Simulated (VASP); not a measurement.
# HfS2: relaxation of cell and atoms with PBE+rVV10

HfS2:

```xyz
3
Lattice="3.6397 0.0000 0.0000 -1.8198 3.1520 0.0000 0.0000 0.0000 6.0556" Properties=species:S:1:pos:R:3 pbc="T T T"
Hf    0.0000    0.0000    0.0000
S     0.0000    2.1014    1.4294
S     1.8198    1.0507    4.6262
```

The cell is a database's computed one.

```yaml
Program: VASP 6.6.1
Task: relaxation of cell and atoms
Functional: PBE
Dispersion: rVV10
Potentials_or_basis: VASP PAW PBE potentials, release 64 (Hf_pv, S)
Cutoff: 600 eV
k_mesh: 8 × 8 × 5
Occupations: fermi-dirac, width 0.05 eV
Spin: no spin polarisation
Further_INCAR_settings: ALGO = Normal; EDIFF = 1e-06; IBRION = 2; EDIFFG = -0.01; NSW = 60; ISIF = 3
```

| Property | Result |
| --- | --- |
| Relaxed volume | 22.66 Å³/atom |
| Relaxed cell | a = 3.624 Å, b = 3.624 Å, c = 5.977 Å, α = 90.00°, β = 90.00°, γ = 120.00° |
| Space group after relaxing (to 0.05 Å) | P-3m1 (No. 164) |
| Energy gained by relaxing | 2.1 meV/atom |
| Ionic steps | 19 |
| Pressure after relaxing | 0.0 GPa |
| Largest force after relaxing | 0.009 eV/Å |
| Band gap on the k mesh | 1.10 eV, indirect (least direct gap 1.88 eV) |

Forces on the atoms (eV/Å):
```
Hf   0.000  0.000  0.000
S    0.000  0.000  0.009
S    0.000  0.000 -0.009
```

The path:
```tsv
step	energy change (eV)	largest force (eV/Å)	pressure (GPa)	volume (Å³)
1	0.0000	0.2116	0.35	69.47
2	-0.0021	0.0285	-0.84	69.98
3	-0.0025	0.0389	-0.52	69.84
4	-0.0041	0.0299	-0.10	69.33
5	-0.0041	0.0286	-0.06	69.27
6	-0.0044	0.0360	0.00	69.16
7	-0.0051	0.0587	0.14	68.81
8	-0.0054	0.1028	0.45	68.12
9	-0.0054	0.1001	0.43	68.10
10	-0.0056	0.0908	0.37	68.06
11	-0.0058	0.0733	0.26	67.98
12	-0.0060	0.0380	0.05	67.81
13	-0.0060	0.0462	0.10	67.85
14	-0.0060	0.0400	0.08	67.87
15	-0.0062	0.0227	0.00	67.95
16	-0.0062	0.0128	-0.16	68.11
17	-0.0062	0.0005	-0.10	68.05
18	-0.0063	0.0038	-0.05	68.02
19	-0.0063	0.0088	0.02	67.98
```

Final structure:
```
Hf S
1.0
     3.62382    0.00000    0.00000
    -1.81191    3.13832    0.00000
     0.00000    0.00000    5.97749
Hf S
1 2
Direct
  0.00000 0.00000 0.00000
  0.33333 0.66667 0.24290
  0.66667 0.33333 0.75710
```

Levels at points of the mesh, in eV from the valence-band top:
```
           k point  band 9  band 10  band 11  band 12  band 13  band 14
(0.00, 0.00, 0.00)   -0.02    -0.02    -0.02     2.03     2.03     2.59
(0.50, 0.00, 0.00)   -2.41    -1.89    -1.24     1.23     4.10     4.16
```

Run time: 11 min on 1 thread of Intel(R) Xeon(R) 6975P-C (Granite Rapids) (shared host), peak memory 0.38 GiB.

Caveat: spin-orbit coupling is left out, which moves the levels of the heavy elements; an odd mesh through Γ misses points on the zone boundary, where band edges often lie.
